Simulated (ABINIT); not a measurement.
Crystal: GaSe.

```
Se Ga
1.0
     3.74200    0.00000    0.00000
    -1.87100    3.24067    0.00000
     0.00000    0.00000   15.91900
Se Ga
4 4
Direct
  0.66667 0.33333 0.40000
  0.33333 0.66667 0.90000
  0.66667 0.33333 0.10000
  0.33333 0.66667 0.60000
  0.66667 0.33333 0.82300
  0.33333 0.66667 0.32300
  0.66667 0.33333 0.67700
  0.33333 0.66667 0.17700
```

Base run:

| Item | Value |
| --- | --- |
| Program | ABINIT 10.8.3 (patched build) |
| Functional | PBEsol |
| Potentials or basis | JTH PAW PBE v2.0 |
| Cutoff | 463 eV |
| k mesh | 6 × 6 × 2 |
| Occupations | fermi-dirac, width 0.05 eV |
| Spin | no spin polarisation |

Its results: band gap on the k mesh 1.11 eV, direct; pressure 0.1 GPa; largest force 1.226 eV/Å.

Q: The run is repeated on the same cell with these changes: functional from PBEsol to LDA; potentials or basis from JTH PAW PBE v2.0 to JTH PAW LDA v2.0. What comes out?

A: Band gap on the k mesh 0.97 eV, direct; pressure -1.9 GPa; largest force 1.214 eV/Å.

Caveats: the PAW data sets were made with another functional, which shifts forces and pressure a little (some runs); this functional lacks dispersion, which binds the layers, so the pressure and a relaxed spacing across them are unreliable (some runs); forces of over 1 eV/Å show positions far from the minimum, so gaps and moduli don't describe the material at rest (some runs).

A k mesh can miss the band edges.

Wall time of the runs with 8 atoms in the input: LDA single point, 2.4 min; PBEsol single point, 3 min. They ran on one thread of Arm Neoverse V1. Launch command: `abinit run.abi > log 2>&1`. The times give a sense of scale, and aren't a controlled comparison. The hosts were shared with other jobs.
